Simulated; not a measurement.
Theory: DFT PBE, scalar-relativistic, plane waves, PAW. All cells share a 420 eV cutoff and Γ-centred k meshes spaced at most about 0.3 Å⁻¹ (about 0.25 or finer for metals, 2π included). No spin polarisation in the final relaxations.

These are static total energies at zero pressure.

Two forms of SiP₂ were relaxed alike.

A.

Space group P6/mmm (No. 191). a = 4.574 Å, b = 4.574 Å, c = 2.444 Å, α = 90.00°, β = 90.00°, γ = 120.00°
```csv
atom,site,symmetry,x,y,z
Si,1b,6/mmm,0.0000,0.0000,0.5000
P,2d,-6m2,0.3333,0.6667,0.5000
```

B.

Space group R-3m:H (No. 166). a = 6.440 Å, b = 6.440 Å, c = 8.360 Å, α = 90.00°, β = 90.00°, γ = 120.00°
```
atom  site  symmetry       x       y       z
  Si    6c        3m  0.3333  0.6667  0.3116
   P    9d      .2/m  0.1667  0.3333  0.8333
   P    3a       -3m  0.0000  0.0000  0.0000
```

Problem. Which is lower in energy, and by how much?

Solution. A is lower, by 178 meV/atom. A has space group P6/mmm (No. 191), 14.8 Å³/atom and no gap on its mesh; B has space group R-3m (No. 166), 16.7 Å³/atom and no gap. Counting P atoms around Si (those within 1.25 times the shortest such distance or 1.15 times the sum of covalent radii; a plus sign parts nearer from farther groups; the shortest distance is added where it is long for a bond), A has Si 6 from 2.6 Å and B has Si 3+1. A holds Si–Si chains (shortest 2.44 Å) and P–P chains (shortest 2.44 Å); B holds Si–Si pairs (shortest 2.42 Å) and P–P bonds in all directions (shortest 2.32 Å). The denser one is the lower, and pressure would at first widen the difference. Even the lower one lies +0.34 eV/atom against the reference forms of the elements (uncorrected), so neither is stable at this level. In A, Si has 2 Si at 2.44 Å and 6 P at 2.64 Å; P is surrounded by 2 P at 2.44 Å, 3 Si at 2.64 Å and 3 P at 2.64 Å. In B, Si is surrounded by 1 Si at 2.42 Å, 3 P at 2.44 Å and 1 P at 2.97 Å; P on a site of symmetry 2/m has 2 P at 2.32 Å and 2 Si at 2.44 Å; around P on a site of symmetry -3m lie 6 P at 2.32 Å. Both come from invented guesses. A third cell relaxed alike, in Pa-3 (a cell as deposited in COD), lies 0.48 eV/atom below the lower of the two.

Cells relaxed within their symmetry can be saddle points.

Timing: 3 of the runs behind this (PBE cell relaxation; inputs of 3 to 12 atoms) needed 22 to 42 s of wall time each, on one thread of Intel Xeon 6975P-C (Granite Rapids). Launch command: `dft run input.yaml --threads 1 --pin off --max-ram 2560MiB --backend cpu --events-out ev --progress --plain --runs-dir out`. The hosts were shared, and the program was a development build.
